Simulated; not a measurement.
Crystal: SiO2 (Cristobalite).

```xyz
12
Lattice="4.9820 0.0000 0.0000 0.0000 4.9820 0.0000 0.0000 0.0000 6.9630" Properties=species:S:1:pos:R:3 pbc="T T T"
Si    3.9805    1.0015    5.2222
Si    3.4925    3.4925    3.4815
Si    1.0015    3.9805    1.7408
Si    1.4895    1.4895    0.0000
O     0.5155    1.1951    5.7227
O     1.2959    3.0065    0.5004
O     4.4665    3.7869    2.2412
O     3.6861    1.9755    3.9819
O     3.0065    1.2959    6.4626
O     3.7869    4.4665    4.7218
O     1.9755    3.6861    2.9811
O     1.1951    0.5155    1.2403
```

A run of the program on this cell left the log below. Logs are shortened: lines on timing, memory, paths and dates and some standing lists are left out, and cuts for length are marked.

```text
Warning: RAYON_NUM_THREADS=4 ignored (pool sized by the plan → 4); use --threads N
scf.n_extra_bands = 30 over 32 filled bands (N_el = 64.0): the run solves 62 bands
Engine: dft, aarch64-unknown-linux-gnu
Pseudopotentials: kind: nc
Pseudopotential: Si, nc, valence charge 4, recommended cutoff 489.804952 eV (normal), Si.nc.paw (PseudoDojo's, or run here from an input of PseudoDojo's; its table is named by hamiltonian.pseudopotentials.accuracy)
Pseudopotential: O, nc, valence charge 6, recommended cutoff 1142.878222 eV (normal), O.nc.paw (PseudoDojo's, or run here from an input of PseudoDojo's; its table is named by hamiltonian.pseudopotentials.accuracy)
Functional definition: PBE
  parameter kappa = 0.804
  parameter beta = 0.06672455060314922
  exchange = pbe_x(kappa = kappa, mu = beta*pi^2/3)
[... 40 lines left out ...]
  Σ components = -4076.613949   (vs F -4076.613949, Δ=0.00e0)
--- Forces (eV/Å), atoms counted from 1 ---
  atom   1  Si     0.10783821    -0.10783821    -0.00000000
  atom   2  Si    -0.10783821    -0.10783821     0.00000000
  atom   3  Si    -0.10783821     0.10783821    -0.00000000
  atom   4  Si     0.10783821     0.10783821     0.00000000
  atom   5  O      0.07028694    -0.07485806    -0.35584092
  atom   6  O      0.07485806     0.07028694    -0.35584092
  atom   7  O     -0.07028694     0.07485806    -0.35584092
  atom   8  O     -0.07485806    -0.07028694    -0.35584092
  atom   9  O      0.07028694     0.07485806     0.35584092
  atom  10  O      0.07485806    -0.07028694     0.35584092
  atom  11  O     -0.07028694    -0.07485806     0.35584092
  atom  12  O     -0.07485806     0.07028694     0.35584092
  max |Σ_I F_I| component: 1.11e-16 eV/Å
--- Stress (GPa, compression-positive) ---
        5.595162       0.000000      -0.000000
        0.000000       5.595162      -0.000000
       -0.000000      -0.000000       6.203306
  P = ⅓ Tr σ = 5.7979 GPa (57.979 kbar)
--- Band table (eV; the first three rows and the last of 30) ---
  k-point 0: bands = ["-18.0840", "-17.1789", "-17.1789", "-16.0036", "-15.9517", "-15.9485", "-15.9354", "-15.9354", "-8.2111", "-6.0962", "-6.0962", "-4.4992", "-4.3778", "-4.3778", "-3.8958", "-3.7312", "-1.6300", "-1.6152", "-1.6152", "-1.0667", "-0.9771", "-0.7082", "-0.5001", "-0.4600", "-0.4600", "0.0230", "0.0230", "0.1393", "0.6724", "1.0628", "1.0628", "1.3328", "7.1342", "10.2322", "10.2322", "10.6297", "10.6297", "11.0432", "11.3741", "12.5183", "12.5428", "12.5428", "12.7564", "12.8768", "13.1638", "13.6423", "13.6423", "14.0993", "14.0993", "14.5551", "14.8620", "15.2623", "15.9403", "15.9403", "16.0203", "16.9820", "17.3522", "17.8597", "18.2498", "18.4823", "18.4823", "19.0252"]
  k-point 1: bands = ["-18.0207", "-17.5465", "-16.7748", "-16.1097", "-15.9499", "-15.9460", "-15.9392", "-15.9359", "-8.0339", "-6.8578", "-5.3981", "-4.5913", "-4.3507", "-4.2705", "-3.9966", "-3.8330", "-1.5883", "-1.5760", "-1.4926", "-1.0154", "-0.9079", "-0.6866", "-0.6477", "-0.5395", "-0.4970", "-0.3594", "0.2632", "0.4686", "0.7192", "0.8722", "1.0309", "1.2186", "7.4760", "9.4615", "10.4441", "10.7786", "11.0487", "11.0961", "11.2033", "12.2188", "12.3010", "12.5762", "12.7003", "12.8245", "13.3120", "13.4815", "13.8685", "14.0627", "14.1897", "14.5444", "14.8982", "15.2102", "15.5634", "16.4771", "16.4910", "16.7162", "17.6303", "17.8310", "18.0842", "18.3946", "18.4678", "18.9165"]
  k-point 2: bands = ["-17.8362", "-17.8362", "-16.3927", "-16.3927", "-15.9450", "-15.9450", "-15.9405", "-15.9405", "-7.5470", "-7.5470", "-4.8820", "-4.8820", "-4.1984", "-4.1984", "-4.0604", "-4.0604", "-1.5372", "-1.5372", "-1.1952", "-1.1952", "-0.7570", "-0.7570", "-0.6017", "-0.6017", "-0.5999", "-0.5999", "0.5473", "0.5473", "0.8230", "0.8230", "0.9405", "0.9405", "8.3590", "8.3590", "10.8629", "10.8629", "11.0368", "11.0368", "11.7803", "11.7803", "11.9788", "11.9788", "12.9323", "12.9323", "13.3999", "13.3999", "13.7046", "13.7046", "14.8309", "14.8309", "15.1851", "15.1851", "15.5770", "15.5770", "16.9420", "16.9420", "17.9040", "17.9040", "17.9489", "17.9489", "18.8835", "18.8835"]
  k-point 29: bands = ["-17.1414", "-17.1414", "-17.1414", "-17.1414", "-16.0144", "-16.0144", "-16.0144", "-16.0144", "-6.1128", "-6.1128", "-6.1128", "-6.1128", "-3.7791", "-3.7791", "-3.7791", "-3.7791", "-1.6536", "-1.6536", "-1.6536", "-1.6536", "-0.9104", "-0.9104", "-0.9104", "-0.9104", "-0.0193", "-0.0193", "-0.0193", "-0.0193", "0.6986", "0.6986", "0.6986", "0.6986", "10.6413", "10.6413", "10.6413", "10.6413", "11.2216", "11.2216", "11.2216", "11.2216", "11.8167", "11.8167", "11.8167", "11.8167", "14.3066", "14.3066", "14.3066", "14.3066", "14.5786", "14.5786", "14.5786", "14.5786", "16.3694", "16.3694", "16.3694", "16.3694", "17.8381", "17.8381", "17.8381", "17.8381", "19.4161", "19.4161"]
```

Problem. Write the input and the command behind it.

Solution. Band structure with PBE, no spin polarisation. The files as run (others can give the same):

input.yaml
```yaml
crystal:
  lattice:
    - [4.982, 0.0, 0.0]
    - [0.0, 4.982, 0.0]
    - [0.0, 0.0, 6.963]
  atoms:
    - { symbol: Si, position: [0.79897, 0.20103, 0.75] }
    - { symbol: Si, position: [0.70103, 0.70103, 0.5] }
    - { symbol: Si, position: [0.20103, 0.79897, 0.25] }
    - { symbol: Si, position: [0.29897, 0.29897, 0.0] }
    - { symbol: O, position: [0.10347, 0.23989, 0.82187] }
    - { symbol: O, position: [0.26011, 0.60347, 0.07187] }
    - { symbol: O, position: [0.89653, 0.76011, 0.32187] }
    - { symbol: O, position: [0.73989, 0.39653, 0.57187] }
    - { symbol: O, position: [0.60347, 0.26011, 0.92813] }
    - { symbol: O, position: [0.76011, 0.89653, 0.67813] }
    - { symbol: O, position: [0.39653, 0.73989, 0.42813] }
    - { symbol: O, position: [0.23989, 0.10347, 0.17813] }
hamiltonian:
  xc: pbe
  pseudopotentials: { kind: nc, accuracy: standard }
kpoints:
  mp_grid: { grid: [6, 6, 4] }
  band_path:
    path:
      - [[0.0, 0.0, 0.0], [0.0, 0.5, 0.0], [0.5, 0.5, 0.0], [0.0, 0.0, 0.0], [0.0, 0.0, 0.5], [0.0, 0.5, 0.5], [0.5, 0.5, 0.5], [0.0, 0.0, 0.5]]
      - [[0.0, 0.5, 0.0], [0.0, 0.5, 0.5]]
      - [[0.5, 0.5, 0.0], [0.5, 0.5, 0.5]]
    npoints: 10
scf:
  occupations: { method: fermi_dirac, width: 0.05 }
  n_extra_bands: 30
output:
  forces: true
  stress: true
  eigenvalues: true
  fatbands: false
  write_density: true
  write_potential: true
  elf: true
  volumetric_format: npy
```

Potentials or basis: PseudoDojo standard (PBE files).
Command:
```bash
$ dft run input.yaml --threads 4 --pin off --max-ram 11264MiB --backend cpu --events-out ev --progress --plain --runs-dir out
```

Caveat: the cell was measured hot, at 340 K.

Timing: the PBE band structure behind this (12 atoms in its input) took 1.8 min of wall time on 4 threads of Arm Neoverse V2, with a peak memory of 3.1 GiB. The host was shared with other jobs. The program was a development build.
